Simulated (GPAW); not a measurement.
# AlIr (Pm-3m) in GPAW: a series of runs

One crystal, AlIr, is run at these levels: PBE; tasks: optical spectrum.

All numbers are computed with GPAW 26.7.0; they aren't measurements. Logs are shortened: lines on timing, memory, paths and dates and some standing lists are left out, and cuts for length are marked. The log counts tension as positive stress, the text compression.

### 1 Starting point

The structure is cubic, space group Pm-3m (No. 221). Conventional cell: a = 3.014 Å, b = 3.014 Å, c = 3.014 Å, α = 90.00°, β = 90.00°, γ = 90.00°. Ir (site symmetry m-3m) is surrounded by 8 Al at 2.61 Å. Al (site symmetry m-3m) is surrounded by 8 Ir at 2.61 Å.

The cell comes from a database or a generator and needn't be the stable form of this composition.

### 2 Optical spectrum, PBE

Contents of run.py:

```python
from ase.dft.bandgap import bandgap
from ase.io import read, write
from gpaw import GPAW, PW
from gpaw.response.df import DielectricFunction

atoms = read('POSCAR')

calc = GPAW(mode=PW(500),
            xc='PBE',
            kpts={'size': (7, 7, 7), 'gamma': True},
            occupations={'name': 'fermi-dirac', 'width': 0.05},
            nbands=19,
            convergence={'density': 1e-06},
            maxiter=150,
            txt='gpaw.txt')
atoms.calc = calc
energy = atoms.get_potential_energy()
calc.write('gs.gpw')
write('result.traj', atoms)
print(f'Energy: {energy:.6f} eV')
print('Fermi level:', round(calc.get_fermi_level(), 4), 'eV')
print(f'Gap: {bandgap(calc)[0]:.4f} eV, direct: {bandgap(calc, direct=True)[0]:.4f} eV')

dense = calc.fixed_density(kpts={'size': (22, 22, 22), 'gamma': True},
                           nbands=35, convergence={'bands': 29, 'eigenstates': 1e-7},
                           update_fermi_level=True, txt='dense.txt')
dense.write('dense.gpw', mode='all')

df = DielectricFunction('dense.gpw', frequencies={'type': 'nonlinear', 'domega0': 0.05, 'omega2': 10},
                        eta=0.1, ecut=50, nbands=29, rate='eta', txt='df.txt')
for direction in ['x']:
    df.get_dielectric_function(xc='RPA', direction=direction, filename=f'df_{direction}.csv')
```

Contents of POSCAR:

```
AlIr
1.0
    3.0143869170      0.0000000000      0.0000000000
    0.0000000000      3.0143869170      0.0000000000
    0.0000000000      0.0000000000      3.0143869170
Ir Al
1 1
Direct
    0.5000000000      0.5000000000      0.5000000000
    0.0000000000      0.0000000000      0.0000000000
```

Potentials or basis: GPAW PAW data sets (gpaw-data 1.2.1), pw.

The run is started by

```
OMP_NUM_THREADS=1 python run.py
```

gpaw.txt:

```text
__  _  _
 | _ |_)|_||  |
 |__||  | ||/\| - 26.7.0

Input parameters:
  mode=PW(ecut=500.0),
  convergence={'density': 1e-06},
  kpts=MonkhorstPack(size=(7, 7, 7), gamma=True),
  maxiter=150,
  nbands=19,
  occupations=Occupations(name='fermi-dirac', width=0.05),
  xc=XC(name='PBE')

Diagonalizing LCAO Hamiltonian
Converting LCAO to pw mode
   .------.
  /|      |
 * |      |
 | | Ir   |
 | .------.
 |/      /
 Al-----*

Atoms  # Å, Bohr magnetons
|   | symbol |        x |        y |        z |    initial magnetic moments |
|---|--------|----------|----------|----------|-----------------------------|
| 0 |     Ir | 1.507193 | 1.507193 | 1.507193 | ( 0.0000,  0.0000,  0.0000) |
| 1 |     Al | 0.000000 | 0.000000 | 0.000000 | ( 0.0000,  0.0000,  0.0000) |

Unit cell  # Å
| periodic |        x |        y |        z |  lengths |    angles |
|----------|----------|----------|----------|----------|-----------|
|      yes | 3.014387 | 0.000000 | 0.000000 | 3.014387 | 90.000000 |
|      yes | 0.000000 | 3.014387 | 0.000000 | 3.014387 | 90.000000 |
|      yes | 0.000000 | 0.000000 | 3.014387 | 3.014387 | 90.000000 |

Number of symmetries: 48
Symmetry operations  # r_c * U_cc + t_c -> r_c
|    | kind |            matrix            |
|----|------|------------------------------|
|  0 |  E   |  1, 0, 0,  0, 1, 0,  0, 0, 1 |
|  1 |  σ   |  1, 0, 0,  0, 1, 0,  0, 0,-1 |
|  2 |  σ   |  1, 0, 0,  0, 0, 1,  0, 1, 0 |
|  3 |  C4  |  1, 0, 0,  0, 0, 1,  0,-1, 0 |
|  4 |  C4  |  1, 0, 0,  0, 0,-1,  0, 1, 0 |
|  5 |  σ   |  1, 0, 0,  0, 0,-1,  0,-1, 0 |
|  6 |  σ   |  1, 0, 0,  0,-1, 0,  0, 0, 1 |
|  7 |  C2  |  1, 0, 0,  0,-1, 0,  0, 0,-1 |
|  8 |  σ   |  0, 1, 0,  1, 0, 0,  0, 0, 1 |
|  9 |  C2  |  0, 1, 0,  1, 0, 0,  0, 0,-1 |
| 10 |  C3  |  0, 1, 0,  0, 0, 1,  1, 0, 0 |
| 11 |  S6  |  0, 1, 0,  0, 0, 1, -1, 0, 0 |
| 12 |  S6  |  0, 1, 0,  0, 0,-1,  1, 0, 0 |
| 13 |  C3  |  0, 1, 0,  0, 0,-1, -1, 0, 0 |
| 14 |  C4  |  0, 1, 0, -1, 0, 0,  0, 0, 1 |
| 15 |  S4  |  0, 1, 0, -1, 0, 0,  0, 0,-1 |
| 16 |  C3  |  0, 0, 1,  1, 0, 0,  0, 1, 0 |
| 17 |  S6  |  0, 0, 1,  1, 0, 0,  0,-1, 0 |
| 18 |  σ   |  0, 0, 1,  0, 1, 0,  1, 0, 0 |
| 19 |  C4  |  0, 0, 1,  0, 1, 0, -1, 0, 0 |
| 20 |  C2  |  0, 0, 1,  0,-1, 0,  1, 0, 0 |
| 21 |  S4  |  0, 0, 1,  0,-1, 0, -1, 0, 0 |
| 22 |  S6  |  0, 0, 1, -1, 0, 0,  0, 1, 0 |
| 23 |  C3  |  0, 0, 1, -1, 0, 0,  0,-1, 0 |
| 24 |  S6  |  0, 0,-1,  1, 0, 0,  0, 1, 0 |
| 25 |  C3  |  0, 0,-1,  1, 0, 0,  0,-1, 0 |
| 26 |  C4  |  0, 0,-1,  0, 1, 0,  1, 0, 0 |
| 27 |  σ   |  0, 0,-1,  0, 1, 0, -1, 0, 0 |
| 28 |  S4  |  0, 0,-1,  0,-1, 0,  1, 0, 0 |
| 29 |  C2  |  0, 0,-1,  0,-1, 0, -1, 0, 0 |
| 30 |  C3  |  0, 0,-1, -1, 0, 0,  0, 1, 0 |
| 31 |  S6  |  0, 0,-1, -1, 0, 0,  0,-1, 0 |
| 32 |  C4  |  0,-1, 0,  1, 0, 0,  0, 0, 1 |
| 33 |  S4  |  0,-1, 0,  1, 0, 0,  0, 0,-1 |
| 34 |  S6  |  0,-1, 0,  0, 0, 1,  1, 0, 0 |
| 35 |  C3  |  0,-1, 0,  0, 0, 1, -1, 0, 0 |
| 36 |  C3  |  0,-1, 0,  0, 0,-1,  1, 0, 0 |
| 37 |  S6  |  0,-1, 0,  0, 0,-1, -1, 0, 0 |
| 38 |  σ   |  0,-1, 0, -1, 0, 0,  0, 0, 1 |
| 39 |  C2  |  0,-1, 0, -1, 0, 0,  0, 0,-1 |
| 40 |  σ   | -1, 0, 0,  0, 1, 0,  0, 0, 1 |
| 41 |  C2  | -1, 0, 0,  0, 1, 0,  0, 0,-1 |
| 42 |  C2  | -1, 0, 0,  0, 0, 1,  0, 1, 0 |
| 43 |  S4  | -1, 0, 0,  0, 0, 1,  0,-1, 0 |
| 44 |  S4  | -1, 0, 0,  0, 0,-1,  0, 1, 0 |
| 45 |  C2  | -1, 0, 0,  0, 0,-1,  0,-1, 0 |
| 46 |  C2  | -1, 0, 0,  0,-1, 0,  0, 0, 1 |
| 47 |  i   | -1, 0, 0,  0,-1, 0,  0, 0,-1 |

BZ-sampling:
  Number of BZ points: 343
  Number of IBZ points: 20

  Monkhorst-Pack size: [7, 7, 7]
  Monkhorst-Pack shift: [0, 0, 0]

K-points  # in reciprocal-cell coordinates
|     |                                coordinates |     weight |
|-----|--------------------------------------------|------------|
|   0 | (  0.00000000,   0.00000000,   0.00000000) | 0.00291545 |
|   1 | (  0.14285714,   0.00000000,   0.00000000) | 0.01749271 |
|   2 | (  0.14285714,   0.14285714,   0.00000000) | 0.03498542 |
|   3 | (  0.14285714,   0.14285714,   0.14285714) | 0.02332362 |
|   4 | (  0.28571429,   0.00000000,   0.00000000) | 0.01749271 |
|   5 | (  0.28571429,   0.14285714,   0.00000000) | 0.06997085 |
|   6 | (  0.28571429,   0.14285714,   0.14285714) | 0.06997085 |
|   7 | (  0.28571429,   0.28571429,   0.00000000) | 0.03498542 |
|   8 | (  0.28571429,   0.28571429,   0.14285714) | 0.06997085 |
|   9 | (  0.28571429,   0.28571429,   0.28571429) | 0.02332362 |
| ... |                                            |            |
|  19 | (  0.42857143,   0.42857143,   0.42857143) | 0.02332362 |

Plane wave coefficients: 739
Cutoff: 500.0 eV

Spin-components: 1 (collinear spins)
Bands:           19
Projectors:      11
Spin-degeneracy: 2
Datatype:        complex128

Parallelization:
  kpt:    1
  domain: 1
  band:   1

Density:
  Valence electrons: 18.0
  Components: 1
  Grid points: [16 16 16]
  Charge: 0.0  # |e|

Potential:
  Grid points: [16 16 16]

species:
  Ir:
    name:    Iridium
    Z:       77.0
    valence: 15
    core:    62
    charge:  0.0  # [|e|]
    compensation charges:
      type: gauss
      rc: 0.40  # [Å]
      lmax: 2
    cutoffs:
      filter: 2.40  # [Å]
      core: 2.36  # [Å]
    projectors
    | kind |    occ | energy [eV] | rcut [Å] |
    |------|--------|-------------|----------|
    |   6s |  2.000 |      -6.307 |    1.296 |
    |   5p |  6.000 |     -54.741 |    1.328 |
    |   6p |  0.000 |      -1.224 |    1.328 |
    |   5d |  7.000 |      -7.169 |    1.286 |
    |    s |        |      20.905 |    1.296 |
    |    d |        |      20.043 |    1.286 |

    Using partial waves for Ir as LCAO basis

  Al:
    name:    Aluminium
    Z:       13.0
    valence: 3
    core:    10
    charge:  0.0  # [|e|]
    compensation charges:
      type: gauss
      rc: 0.34  # [Å]
      lmax: 2
    cutoffs:
      filter: 1.91  # [Å]
      core: 2.36  # [Å]
    projectors
    | kind |    occ | energy [eV] | rcut [Å] |
    |------|--------|-------------|----------|
    |   3s |  2.000 |      -7.753 |    1.085 |
    |   3p |  1.000 |      -2.712 |    1.085 |
    |    s |        |      19.459 |    1.085 |
    |    p |        |      24.499 |    1.085 |
    |    d |        |       0.000 |    1.085 |

    Using partial waves for Al as LCAO basis

Reference energy: -491088.272600  # eV

eigensolver:
  PPCG
  Converge bands: occupied
  niter=2

density mixing:
  MSR1-Mixer
  Pratt-step length: 0.05
  Maximum mixing coefficient: 0.75
  Old densities: 10
  SVD Regularization: 0.005
  Good broyden scale: 1.0
  Trust region scale: 1.0
  Backstep threshold: 4.0
  History deletion threshold: 6.0
  Fourier metric: weight=20.0, sigma=0.015

occupation numbers:
  Fermi-Dirac:
    width: 0.0500  # eV

poisson solver:
  ecut: 4000.0  # eV

xc functional:
  name: PBE with 2 nearest neighbor stencil

convergence criteria:
- Maximum integral of absolute [dens]ity change: 1e-06 electrons / valence electron
- Maximum [total energy] change in last 3 cyles: 0.0005 eV / valence electron
- Maximum integral of absolute [eigenst]ate change: 4e-08 eV^2 / valence electron
maximum number of iterations: 150

SCF iterations
|iter     | |      energy | eigst |  dens |
|---------|-|-------------|-------|-------|
|iter:   1| |  -14.920436 | +0.33 |       |
|iter:   2| |  -14.922104 | -2.76 | -1.34 |
|iter:   3| |  -14.944742 | -2.20 | -1.38 |
|iter:   4| |  -14.953097 | -2.98 | -1.93 |
|iter:   5| |  -14.953482c| -4.29 | -2.56 |
|iter:   6| |  -14.953328c| -4.86 | -2.74 |
|iter:   7| |  -14.953327c| -7.60c| -3.94 |
|iter:   8| |  -14.953327c| -8.14c| -4.35 |
|iter:   9| |  -14.953327c| -8.94c| -5.45 |
|iter:  10| |  -14.953327c| -9.24c| -5.88 |
|iter:  11| |  -14.953327c| -9.80c| -6.88c|

Converged in 11 steps
Energy contributions relative to reference atoms: (reference = -491088.272600)

Energy contributions:
  Kinetic:          10.921950
  Coulomb:          -7.887569
  Zero:             -0.220227
  External:          0.000000
  Xc:              -17.765950
  Entropy:          -0.003063
  Spinorbit:         0.000000
  ----------------------------
  Free energy:     -14.954858
  Extrapolated:    -14.953327

dipole moment: (-5.138436, -5.138436, -5.138436)  # |e|*Ang

Fermi level: 12.412
Eigenvalues  # (at kpt = [0.000, 0.000, 0.000])
| band index |      eig [eV] | occ [0-2] |
|------------|---------------|-----------|
|          0 |       -37.169 |     2.000 |
|          1 |       -37.169 |     2.000 |
|          2 |       -37.169 |     2.000 |
|          3 |         0.331 |     2.000 |
|          4 |         6.740 |     2.000 |
|          5 |         6.740 |     2.000 |
[... 9 lines left out ...]
|         15 |        30.593 |     0.000 |
|         16 |        30.593 |     0.000 |
|        ... |               |           |
|         18 |        32.672 |     0.000 |

No gap
No difference between direct/indirect transitions
# Writing to gs.gpw (mode='')
```

Run time: 73 s. Hardware: 1 thread of Intel Xeon 6975P-C (Granite Rapids), shared host; peak memory 0.5 GiB.

What came out:

- Free energy: -14.9549 eV
- Band gap on the k mesh: none (metal or under the smearing width)

Dielectric function (mean over the directions given):
```csv
energy (eV),real part,imaginary part
0.25,-123.67,175.16
0.67,-12.35,49.49
1.15,-3.36,22.74
1.66,4.23,16.76
2.18,0.67,14.41
2.66,2.21,11.50
3.17,3.21,13.44
3.56,1.56,10.04
4.03,-0.01,10.34
4.51,0.05,7.80
5.01,0.16,6.58
5.53,1.84,4.80
6.07,3.18,5.91
6.55,3.60,8.04
6.87,2.10,9.76
7.38,0.07,7.53
7.90,0.11,6.99
8.43,0.04,6.46
8.89,-0.20,7.57
9.47,-1.47,7.10
9.76,-2.79,6.82
10.26,-2.74,5.09
10.78,-2.80,4.93
11.31,-3.56,3.46
11.85,-2.81,2.61
12.30,-2.65,2.24
12.77,-2.23,1.73
13.24,-1.91,1.53
13.72,-1.54,1.38
14.22,-1.42,1.32
14.73,-1.41,1.15
15.26,-1.16,0.93
15.80,-1.05,0.83
16.21,-0.91,0.73
16.78,-0.75,0.63
17.36,-0.60,0.57
17.96,-0.42,0.46
18.58,-0.23,0.47
19.22,-0.21,0.56
19.87,-0.16,0.43
```

Caveat: the intraband term hangs on this k mesh; the long-wavelength limit can be off by several per cent where d states take part; independent-particle spectra lack excitons. Spin-orbit coupling is left out, which matters for the levels of Ir.

### 3 Optical spectrum, PBE

This run uses another cell than the first one, of 13.96 Å³/atom, 1.020 times its volume.

run.py is that of step 2.

Contents of POSCAR:

```
AlIr
1.0
    3.0339614065      0.0000000000      0.0000000000
    0.0000000000      3.0339614065      0.0000000000
    0.0000000000      0.0000000000      3.0339614065
Ir Al
1 1
Direct
    0.5000000000      0.5000000000      0.5000000000
    0.0000000000      0.0000000000      0.0000000000
```

Potentials or basis: GPAW PAW data sets (gpaw-data 1.2.1), pw.

The run is started by

```
OMP_NUM_THREADS=1 python run.py
```

gpaw.txt:

```text
__  _  _
 | _ |_)|_||  |
 |__||  | ||/\| - 26.7.0

Input parameters:
  mode=PW(ecut=500.0),
  convergence={'density': 1e-06},
  kpts=MonkhorstPack(size=(7, 7, 7), gamma=True),
  maxiter=150,
  nbands=19,
  occupations=Occupations(name='fermi-dirac', width=0.05),
  xc=XC(name='PBE')

Diagonalizing LCAO Hamiltonian
Converting LCAO to pw mode
   .------.
  /|      |
 * |      |
 | | Ir   |
 | .------.
 |/      /
 Al-----*

Atoms  # Å, Bohr magnetons
|   | symbol |        x |        y |        z |    initial magnetic moments |
|---|--------|----------|----------|----------|-----------------------------|
| 0 |     Ir | 1.516981 | 1.516981 | 1.516981 | ( 0.0000,  0.0000,  0.0000) |
| 1 |     Al | 0.000000 | 0.000000 | 0.000000 | ( 0.0000,  0.0000,  0.0000) |

Unit cell  # Å
| periodic |        x |        y |        z |  lengths |    angles |
|----------|----------|----------|----------|----------|-----------|
|      yes | 3.033961 | 0.000000 | 0.000000 | 3.033961 | 90.000000 |
|      yes | 0.000000 | 3.033961 | 0.000000 | 3.033961 | 90.000000 |
|      yes | 0.000000 | 0.000000 | 3.033961 | 3.033961 | 90.000000 |

Number of symmetries: 48
Symmetry operations  # r_c * U_cc + t_c -> r_c
|    | kind |            matrix            |
|----|------|------------------------------|
|  0 |  E   |  1, 0, 0,  0, 1, 0,  0, 0, 1 |
|  1 |  σ   |  1, 0, 0,  0, 1, 0,  0, 0,-1 |
|  2 |  σ   |  1, 0, 0,  0, 0, 1,  0, 1, 0 |
|  3 |  C4  |  1, 0, 0,  0, 0, 1,  0,-1, 0 |
|  4 |  C4  |  1, 0, 0,  0, 0,-1,  0, 1, 0 |
|  5 |  σ   |  1, 0, 0,  0, 0,-1,  0,-1, 0 |
|  6 |  σ   |  1, 0, 0,  0,-1, 0,  0, 0, 1 |
[... 147 lines left out ...]
  Pratt-step length: 0.05
  Maximum mixing coefficient: 0.75
  Old densities: 10
  SVD Regularization: 0.005
  Good broyden scale: 1.0
  Trust region scale: 1.0
  Backstep threshold: 4.0
  History deletion threshold: 6.0
  Fourier metric: weight=20.0, sigma=0.015

occupation numbers:
  Fermi-Dirac:
    width: 0.0500  # eV

poisson solver:
  ecut: 4000.0  # eV

xc functional:
  name: PBE with 2 nearest neighbor stencil

convergence criteria:
- Maximum integral of absolute [dens]ity change: 1e-06 electrons / valence electron
- Maximum [total energy] change in last 3 cyles: 0.0005 eV / valence electron
- Maximum integral of absolute [eigenst]ate change: 4e-08 eV^2 / valence electron
maximum number of iterations: 150

SCF iterations
|iter     | |      energy | eigst |  dens |
|---------|-|-------------|-------|-------|
|iter:   1| |  -14.920320 | +0.32 |       |
|iter:   2| |  -14.922359 | -2.76 | -1.35 |
|iter:   3| |  -14.940584 | -2.21 | -1.38 |
|iter:   4| |  -14.948411 | -3.01 | -1.94 |
|iter:   5| |  -14.948953c| -4.24 | -2.57 |
|iter:   6| |  -14.948683c| -4.93 | -2.75 |
|iter:   7| |  -14.948682c| -7.79c| -3.95 |
|iter:   8| |  -14.948682c| -7.94c| -4.33 |
|iter:   9| |  -14.948682c| -9.01c| -5.44 |
|iter:  10| |  -14.948682c| -9.24c| -5.87 |
|iter:  11| |  -14.948682c| -9.92c| -6.95c|

Converged in 11 steps
Energy contributions relative to reference atoms: (reference = -491088.272600)

Energy contributions:
  Kinetic:           7.601531
  Coulomb:          -5.118447
  Zero:             -0.217881
  External:          0.000000
  Xc:              -17.212333
  Entropy:          -0.003103
  Spinorbit:         0.000000
  ----------------------------
  Free energy:     -14.950233
  Extrapolated:    -14.948682

dipole moment: (-5.172956, -5.172956, -5.172956)  # |e|*Ang

Fermi level: 12.080
Eigenvalues  # (at kpt = [0.000, 0.000, 0.000])
| band index |      eig [eV] | occ [0-2] |
|------------|---------------|-----------|
|          0 |       -37.437 |     2.000 |
|          1 |       -37.437 |     2.000 |
|          2 |       -37.437 |     2.000 |
|          3 |         0.190 |     2.000 |
|          4 |         6.575 |     2.000 |
|          5 |         6.575 |     2.000 |
[... 9 lines left out ...]
|         15 |        30.188 |     0.000 |
|         16 |        30.188 |     0.000 |
|        ... |               |           |
|         18 |        32.148 |     0.000 |

No gap
No difference between direct/indirect transitions
# Writing to gs.gpw (mode='')
```

stdout:

```text
Energy: -14.948682 eV
Fermi level: 12.0798 eV
Gap: 0.0000 eV, direct: 0.0000 eV
```

Run time: 76 s. Hardware: 1 thread of Intel Xeon 6975P-C (Granite Rapids), shared host; peak memory 0.5 GiB.

What came out:

| Quantity | Value |
| --- | --- |
| Free energy | -14.9502 eV |
| Band gap on the k mesh | none (metal or under the smearing width) |

Dielectric function (mean over the directions given):
| energy (eV) | real part | imaginary part |
| --- | --- | --- |
| 0.25 | -123.24 | 176.87 |
| 0.88 | -7.60 | 32.02 |
| 1.54 | 3.00 | 16.31 |
| 2.18 | 0.85 | 14.39 |
| 2.79 | 3.36 | 11.07 |
| 3.43 | 1.12 | 10.50 |
| 4.16 | -0.75 | 8.93 |
| 4.79 | 0.36 | 6.95 |
| 5.38 | 1.78 | 4.97 |
| 6.07 | 3.89 | 6.25 |
| 6.63 | 3.06 | 9.36 |
| 7.29 | 0.31 | 7.44 |
| 8.07 | -0.45 | 6.91 |
| 8.71 | -0.47 | 7.46 |
| 9.27 | -1.53 | 6.72 |
| 9.96 | -3.07 | 5.18 |
| 10.57 | -2.68 | 4.77 |
| 11.20 | -3.32 | 3.18 |
| 11.96 | -2.64 | 2.40 |
| 12.53 | -2.28 | 1.72 |
| 13.24 | -1.84 | 1.39 |
| 13.85 | -1.50 | 1.34 |
| 14.48 | -1.41 | 1.16 |
| 15.13 | -1.13 | 0.94 |
| 15.94 | -0.92 | 0.74 |
| 16.64 | -0.74 | 0.61 |
| 17.36 | -0.57 | 0.50 |
| 18.12 | -0.31 | 0.45 |
| 18.90 | -0.19 | 0.55 |
| 19.87 | -0.09 | 0.41 |

Caveat: the intraband term hangs on this k mesh; the long-wavelength limit can be off by several per cent where d states take part; independent-particle spectra lack excitons. The run has no spin-orbit coupling, so splittings on Ir are missing.
